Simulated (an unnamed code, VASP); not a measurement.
**Two plane-wave programs on CsBr**

INCAR

```
PREC = Accurate
ENCUT = 520
EDIFF = 1E-7
ISMEAR = 0
SIGMA = 0.02
LREAL = F
LASPH = T
NELM = 100
ALGO = Fast
ISIF = 2
LWAVE = F
LCHARG = F
GGA = PS
NBANDS = 15
```

The input KPOINTS:

```
Automatic mesh
0
Gamma
  6 6 6
```

Contents of POSCAR:

```
CsBr
1.0
    4.2860000000      0.0000000000      0.0000000000
    0.0000000000      4.2860000000      0.0000000000
    0.0000000000      0.0000000000      4.2860000000
Cs Br
1 1
Direct
    0.0157792814     -0.0138427438      0.0006019599
    0.5000000000      0.5000000000      0.5000000000
```

Input for the unnamed code:

```yaml
crystal:
  lattice:
    - [4.286, 0.0, 0.0]
    - [0.0, 4.286, 0.0]
    - [0.0, 0.0, 4.286]
  atoms:
    - { symbol: Cs, position: [0.0157792814, -0.0138427438, 0.0006019599] }
    - { symbol: Br, position: [0.5, 0.5, 0.5] }
basis:
  ecutwfc: 420
kpoints:
  mp_grid: { grid: [6, 6, 6] }
hamiltonian:
  xc: pbesol
scf:
  occupations: { method: gaussian, width: 0.02 }
output:
  forces: true
  stress: true
  eigenvalues: true
```

Change from the starting cell: one atom moved.

Alike in both runs: task single point; functional PBEsol; k mesh 6 × 6 × 6; occupations gaussian, width 0.02 eV; no spin polarisation.

```csv
,VASP,unnamed code
version,VASP 6.6.1,unnamed code
potentials or method,"VASP PAW PBE potentials, release 64 (Cs_sv, Br)","scalar-relativistic, plane waves, PAW"
plane-wave cutoff (eV),520,420
valence electrons in the cell,16,16
```

The unnamed code gave:

```
gap on the k mesh at the Fermi level (eV) : 4.34
least direct gap on the mesh (eV)         : 4.34
pressure (GPa)                            : -0.4
rms of the force components (eV/Å)        : 0.038
```

Which values does VASP return?

gap on the k mesh at the Fermi level (eV): 4.33; least direct gap on the mesh (eV): 4.33; pressure (GPa): -0.3; rms of the force components (eV/Å): 0.039.

Atom by atom the forces differ by 0.001 eV/Å (rms over components).

Caveats: the PAW data sets were made with another functional, which shifts forces and pressure a little (VASP); spin-orbit coupling is left out, which moves the levels of the heavy elements.

How long it took:

|  | unnamed code | VASP |
| --- | --- | --- |
| wall time | 16 s | not given |
| run on | 1 thread | 1 core |
| processor | not recorded | Intel Xeon Platinum 8259CL (Skylake/Cascade Lake) |
| launch command | `dft run input.yaml --threads 1 --pin off --max-ram 1331MiB --backend cpu --events-out ev --progress --plain --runs-dir out` | `mpirun -np 1 vasp_std > vasp.out` |

Each time is that of a single run on a host shared with other jobs, which can slow it. A run may also have computed things that aren't shown. The unnamed code was a development build. These times show the scale of the cost.
